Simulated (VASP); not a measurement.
Crystal: TbO2.

```xyz
3
Lattice="0.0000 2.6100 2.6100 2.6100 0.0000 2.6100 2.6100 2.6100 0.0000" Properties=species:S:1:pos:R:3 pbc="T T T"
Tb    0.0000    0.0000    0.0000
O     3.9150    3.9150    3.9150
O     1.3050    1.3050    1.3050
```

Base run:

| Property | Result |
| --- | --- |
| Program | VASP 6.6.1 |
| Functional | BLYP |
| Potentials or basis | VASP PAW PBE potentials, release 64 (Tb, O) |
| Cutoff | 520 eV |
| k mesh | 7 × 7 × 7 |
| Occupations | fermi-dirac, width 0.05 eV |
| Spin | collinear spin, ferromagnetic start |
| Starting moments | [6.0, 0.0, 0.0] μB |

Its results: band gap on the k mesh 0.33 eV, indirect (least direct gap 0.38 eV); pressure 20.7 GPa; net moment 6.99 μB per cell; site moments Tb +6.16; O +0.31 μB.

**Question.** After a change of settings the same cell gave: band gap on the k mesh 0.32 eV, indirect (least direct gap 0.37 eV); pressure 12.8 GPa; net moment 6.99 μB per cell; site moments Tb +6.17; O +0.30 μB. Which change was it?
A. functional from BLYP to SCAN
B. functional from BLYP to RPBE
C. functional from BLYP to PBEsol
D. functional from BLYP to PBE

**Answer.** D.

PBE binds more tightly than BLYP, so the same cell stands under less pressure.

Caveats: the magnetic or orbital state may not be the lowest; spin-orbit coupling is left out, which moves the levels of the heavy elements; the mesh misses the band edges, which the band path finds closer together; without U or exact exchange the f levels are misplaced, which can shift volumes; the PAW data sets were made with another functional, which shifts forces and pressure a little (some runs).

Run times: 10 timed runs behind this (inputs of 3 atoms) needed 2.9 to 12 min of wall time each (median 3.9 min), on one MPI rank of Intel Xeon 6975P-C (Granite Rapids). Of these: RPBE band structure, 2.9 min; PBE band structure, 3.2 min; PBEsol band structure, 3.4 min; BLYP band structure, 5 min; SCAN band structure, 11 min. Launch command: `mpirun -np 1 vasp_std > vasp.out`. Each time covers all that its run computed. The hosts were shared with other jobs.
